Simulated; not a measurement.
# Why doesn't this AgBr calculation finish?

System: AgBr, an experimental structure (space group Fm-3m); the cell holds 2 atoms. Source: COD entry 9011682, which need not be the ambient phase.

The calculation used DFT, r2SCAN, PAW, plane waves, scalar-relativistic (development build ahead of 0.2.0).

```yaml
crystal:
  lattice:
    - [0.0, 2.88605, 2.88605]
    - [2.88605, 0.0, 2.88605]
    - [2.88605, 2.88605, 0.0]
  atoms:
    - { symbol: Ag, position: [0.5, 0.5, 0.5] }
    - { symbol: Br, position: [0.0, 0.0, 0.0] }
hamiltonian:
  xc: r2scan
  pseudopotentials: { kind: paw }
basis:
  ecutwfc: 500
kpoints:
  mp_grid: { grid: [6, 6, 6] }
scf:
  occupations: { method: fermi_dirac, width: 0.02 }
  lower_state_search: "off"
  max_iter: 5
output:
  forces: true
  stress: true
```

The starting density is a sum of atomic densities corrected by a trained network, so it is already close to self-consistency.

Gaps of semilocal functionals run low against measured ones.

Launched as:
```sh
dft run input.yaml --threads 2 --pin off --max-ram 5120MiB --backend cpu --events-out ev --progress --plain --runs-dir out
```

Time: 1.1 s on 2 threads of Arm Neoverse V2, with other jobs on the host, peak memory 0.34 GiB.

| iteration | Harris–Foulkes energy + 10398 (eV) | largest residual (eV) |
| --- | --- | --- |
| 1 | 0.2865 | 2.34e-02 |
| 2 | 0.2862 | 2.78e-03 |
| 3 | 0.2863 | 6.69e-04 |
| 4 | 0.2862 | 2.26e-05 |
| 5 | 0.2862 | 4.97e-07 |

The run ends with: did not converge after 5 iterations: dr2 = 4.97e-7 (threshold 1.00e-7), under the density mixer `msr1`, which `scf.mixing.algorithm: auto` chose by the deck's other keys (type `scf.mixing.algorithm: msr1` to keep it) [...]

Task: What is the cause, and what cures it?

Result: The run is cut off after 5 iterations, too early to settle (residual 2.3e-02 eV at the start, 5.0e-07 eV at the end). The setting at fault is “iteration limit 5”: with the default settings (MSR1 mixing, preconditioner none) the same cell converges in 6 iterations, with a gap of 1.29 eV on the k-mesh. The iteration limit is simply too low. Changes that cure it: iteration limit raised to 200 (6 iterations).
